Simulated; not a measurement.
The system is CaHCl.

```
Ca Cl H
1.0
     3.85100    0.00000    0.00000
     0.00000    3.85100    0.00000
     0.00000    0.00000    6.86100
Ca Cl H
2 2 2
Direct
  0.50000 0.00000 0.85400
  0.00000 0.50000 0.14600
  0.50000 0.00000 0.30500
  0.00000 0.50000 0.69500
  0.50000 0.50000 0.00000
  0.00000 0.00000 0.00000
```

Base run:

- Program: an electronic-structure code
- Functional: PBEsol
- Potentials or basis: all-electron LAPW, scalar-relativistic
- Cutoff: 185 eV
- Density cutoff: 742 eV
- Basis error allowed: 0.002 eV/atom
- k mesh: 7 × 7 × 4
- Occupations: fermi-dirac, width 0.05 eV
- Spin: no spin polarisation

Its results: band gap on the k mesh 4.19 eV, direct; pressure 1.6 GPa; largest force 1.105 eV/Å.

Problem. After a change of settings the same cell gave: band gap on the k mesh 4.07 eV, direct; pressure -0.7 GPa; largest force 1.059 eV/Å. Which change was it?
A. functional from PBEsol to LDA
B. functional from PBEsol to r2SCAN
C. basis error allowed from 0.002 eV/atom to 0.001 eV/atom

Solution. A.

LDA binds more tightly than PBEsol, so the same cell stands under less pressure.

Caveats: forces of over 1 eV/Å show positions far from the minimum, so gaps and moduli don't describe the material at rest.

Not every run made on this cell is shown here.

Wall time of the runs with 6 atoms in the input: PBEsol single point, 7.6 s; LDA band structure, 13 s; PBEsol band structure, 14 s; r2SCAN band structure, 16 s. They ran on 4 threads of Arm Neoverse V1 or Intel Xeon at 2.5 GHz (Skylake/Cascade Lake). Each time covers all that its run computed. The hosts were shared, and the program was a development build.
